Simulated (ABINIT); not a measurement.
Crystal: SnS.

```xyz
4
Lattice="2.0740 -5.7400 0.0000 2.0740 5.7400 0.0000 0.0000 0.0000 4.1770" Properties=species:S:1:pos:R:3 pbc="T T T"
Sn    2.0740    4.3624    3.1327
Sn    2.0740   -4.3624    1.0442
S     2.0740    1.7335    3.1327
S     2.0740   -1.7335    1.0442
```

Measurements of this composition are mostly on another form, of space group No. 62.

Base run:

| Item | Value |
| --- | --- |
| Program | ABINIT 10.8.3 (patched build) |
| Functional | revPBE |
| Potentials or basis | JTH PAW PBE v2.0 |
| Cutoff | 707 eV |
| k mesh | 7 × 7 × 7 |
| Occupations | fermi-dirac, width 0.05 eV |
| Spin | no spin polarisation |

Its results: band gap on the k mesh 0.86 eV, indirect (least direct gap 1.00 eV); pressure -0.4 GPa; largest force 0.385 eV/Å.

Task: The run is repeated on the same cell with these changes: functional from revPBE to LDA. What comes out?

Result: Band gap on the k mesh 0.80 eV, indirect (least direct gap 0.93 eV); pressure -5.9 GPa; largest force 0.536 eV/Å.

LDA binds more tightly than revPBE, so the same cell stands under less pressure.

Caveats: the PAW data sets were made with another functional, which shifts forces and pressure a little; spin-orbit coupling is left out, which moves the levels of the heavy elements; an odd mesh through Γ misses points on the zone boundary, where band edges often lie; the cell was measured hot, at 905 K.

Wall times with 4 atoms in the input: LDA single point, 4.8 min; revPBE single point, 5.3 min. They ran on one thread of Arm Neoverse V1. Launch command: `abinit run.abi > log 2>&1`. Each time covers all that its run computed. The hosts were shared, so the times are rough.
